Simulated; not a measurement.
The system is KMnF3.

```
Mn K F
1.0
     4.18930    0.00000    0.00000
     0.00000    4.18930    0.00000
     0.00000    0.00000    4.18930
Mn K F
1 1 3
Direct
  0.00000 0.00000 0.00000
  0.50000 0.50000 0.50000
  0.00000 0.00000 0.50000
  0.00000 0.50000 0.00000
  0.50000 0.00000 0.00000
```

| Property | Result |
| --- | --- |
| Program | unnamed code |
| Task | relaxation of cell and atoms |
| Functional | LDA |
| Potentials or basis | built-in PAW |
| Cutoff | 420 eV (not typed: the program's choice for these potentials) |
| k mesh | 6 × 6 × 6 |
| Occupations | fermi-dirac, width 0.05 eV |
| Spin | collinear spin, ferromagnetic start |
| Starting moments | [4.0, 0.0, 0.0, 0.0, 0.0] μB |

At the start: volume 14.70 Å³/atom.

How do energy, volume and symmetry change on relaxing?

It ends after 7 steps and the volume is 13.77 Å³/atom (-6.4 %); space group Pm-3m (No. 221, to 0.05 Å); moment 5.00 μB per cell.

Step by step:
```
step  energy change (eV)  largest force (eV/Å)  volume (Å³)
   1              0.0000                0.0000        73.52
   2             -0.0751                0.0000        70.39
   3             -0.0867                0.0000        69.07
   4             -0.0863                0.0000        69.18
   5             -0.0731                0.0000        69.18
   6             -0.0750                0.0000        68.85
   7             -0.0728                0.0000        68.85
```

Final structure:
```
Mn K F
1.0
     4.09850    0.00000    0.00000
     0.00000    4.09850    0.00000
     0.00000    0.00000    4.09850
Mn K F
1 1 3
Cartesian
  0.0000 0.0000 0.0000
  2.0493 2.0493 2.0493
  0.0000 0.0000 2.0493
  0.0000 2.0493 0.0000
  2.0493 0.0000 0.0000
```

The cell as given is a measured one (14.70 Å³/atom); LDA puts the equilibrium volume -6.4 % from it, thermal expansion not counted.

Caveat: the plane-wave basis is chosen anew once the cell has moved, so the energies of steps on either side of that aren't comparable; the pressure holds a Pulay correction of +0.7 GPa for the finite cutoff; a cell with one magnetic atom can't hold antiferromagnetic order, which such compounds often take; the PAW data sets come from PBE, with cores solved anew for the run's functional, which leaves a small shift of forces and pressure.

Cost: the LDA cell relaxation behind this (5 atoms in its input) took 6 s of wall time on 2 threads of AMD EPYC 9R45 (Zen 5), with a peak memory of 0.46 GiB. Command: `dft run input.yaml --threads 2 --pin off --max-ram 5632MiB --backend cpu --events-out ev --progress --plain --runs-dir out`. The host was shared, and the program was a development build.
